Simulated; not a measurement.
Ag$_{2}$CO$_{3}$: levels and charges under dearer methods

A database entry relaxed whole under r2SCAN at zero pressure (P2_1/m, No. 11):

```
CELL_PARAMETERS angstrom
3.17910 0.00000 -0.04852
0.00000 9.64272 0.00000
-0.23435 0.00000 4.89970
ATOMIC_POSITIONS crystal
Ag 0.23606 0.92835 0.20066
Ag 0.76394 0.42835 0.79934
Ag 0.76394 0.07165 0.79934
Ag 0.23606 0.57165 0.20066
C 0.20357 0.25000 0.28518
C 0.79643 0.75000 0.71482
O 0.97298 0.75000 0.96029
O 0.02702 0.25000 0.03971
O 0.29104 0.36519 0.40666
O 0.70896 0.86519 0.59334
O 0.70896 0.63481 0.59334
O 0.29104 0.13481 0.40666
```

Its volume is 12.51 Å³ an atom, -0.5 % against the entry's 12.57, a cell as deposited in COD (1979).

Single points on this cell with plane-wave PAW DFT (r2SCAN 500 eV, hybrids 420 eV; fermi-dirac occupations of width 0.020 eV; no moments): r2SCAN on a 6×2×4 Γ-centred mesh; HSE06 on a 4×2×4 Γ-centred mesh; PBE0 on a 4×2×4 Γ-centred mesh.

How do gap, pressure and charges move from level to level?

The runs give:

```json
{"level": "r2SCAN", "gap (eV), or kind": "0.81", "pressure (GPa)": "0.0", "Bader charge of Ag (e)": "+0.67", "Bader charge of C (e)": "+2.33", "Bader charge of O (e)": "-1.22"}
{"level": "HSE06", "gap (eV), or kind": "1.88", "pressure (GPa)": "0.9", "Bader charge of Ag (e)": "+0.68", "Bader charge of C (e)": "+2.35", "Bader charge of O (e)": "-1.24"}
{"level": "PBE0", "gap (eV), or kind": "2.63", "pressure (GPa)": "0.7", "Bader charge of Ag (e)": "+0.68", "Bader charge of C (e)": "+2.35", "Bader charge of O (e)": "-1.24"}
```

Under r2SCAN the gap is 0.81 eV, over mesh and band path. HSE06 moves it by +1.06 eV and PBE0 by +1.81 eV; PBE0 keeps its exact exchange at long range, which widens the gap over HSE06's by 0.75 eV on their common mesh.

Caveats: the relaxation kept the start's symmetry; HSE06 is read on its mesh and at the zone's corners, PBE0 on its mesh alone; hybrid pressures are good to a few tenths of a GPa; pressure is positive in compression.

Cost: 4 timed runs behind this (inputs of 12 atoms) needed 30 s to 1.8 min of wall time each, on 4 threads of AMD EPYC 9R45 (Zen 5). Launch command: `dft run input.yaml --threads 4 --pin off --max-ram 10240MiB --backend cpu --events-out ev --progress --plain --runs-dir out`. The hosts were shared, and the program was a development build.
